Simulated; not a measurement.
**H6PbCNCl3 (Pm) by several functionals**

All numbers come from a PAW code. No magnetic order and no zero-point or thermal motion.

The cell is H6PbCNCl3 (Pm) from a database of computed structures; cell and atoms were relaxed with r2SCAN+rVV10. It is monoclinic, Pm (No. 6); a = 5.674 Å, b = 5.609 Å, c = 5.740 Å, β = 92.0° in the conventional setting, 15.21 Å³ an atom. H is surrounded by 1 C at 1.09 Å; H is surrounded by 1 N at 1.03 Å and 1 Cl at 2.30 Å; H is surrounded by 1 N at 1.02 Å and 1 Cl at 2.59 Å; Pb is surrounded by 6 Cl at 2.82–2.93 Å; C is surrounded by 3 H at 1.09 Å and 1 N at 1.49 Å; N is surrounded by 3 H at 1.02–1.03 Å and 1 C at 1.49 Å; Cl is surrounded by 2 H at 2.30 Å and 2 Pb at 2.84–2.93 Å (further sites aren't listed).

On this one geometry the levels give:
```csv
level,k mesh,gap (eV),kind,edges,least direct gap (eV)
PBE+SOC,4×4×4,1.32,indirect,"E → (0.427, 0.427, -0.469)",1.35
r2SCAN,4×4×4,2.80,indirect,"E → (0.427, 0.427, -0.469)",2.88
HSE06,4×4×4,3.15,indirect,"E → (0.427, 0.427, -0.469)",3.24
PBE0,4×4×4,3.81,indirect,"E → (0.427, 0.427, -0.469)",3.90
```
Wave cutoffs: 420 eV, 500 eV (r2SCAN).
Points off the special ones are mesh points or PBE's searched band edges, reused at the other levels. PBE's own run along the path (2.48 eV) came before the search for the edges and missed one, so it isn't listed.

The HSE06 gap is indirect, 3.15 eV (E to k = (0.427, 0.427, -0.469)), below the direct gap of 3.24 eV at E.

Direct and least gap lie within 0.04 eV at some levels, so the kind of gap isn't settled.

r2SCAN (ground state on 4×4×4): The clamped-ion dielectric constant comes out as 3.58 along x and y, 3.39 along z. Born charges, averaged over directions: H +0.07 to +0.47, Pb +3.79, C +0.25, N -0.57, Cl -1.69 to -1.67 e. The program notes that the ground state's band table doesn't vouch for all the bands that the response reads.

Only the levels marked +SOC include spin-orbit coupling.

Coordinates of k points refer to the reciprocal vectors of the primitive cell of the runs.

The meshes of the hybrids are coarse, so their gaps aren't converged to the digits shown.

Time and hardware: 8 timed runs behind this (inputs of 12 atoms) took 23 s to 3.2 min of wall time each (median 72 s), on one NVIDIA H100 GPU, with 2 threads of AMD EPYC 7R13 (Zen 3). Of these: PBE band structure, 24 s; r2SCAN single point, 38 s; r2SCAN+rVV10 relaxation, 58 s; PBE0 single point, 1.7 min; HSE06 single point, 2 min. The times give a sense of scale, and aren't a controlled comparison. The hosts were shared with other jobs. The program was a development build.
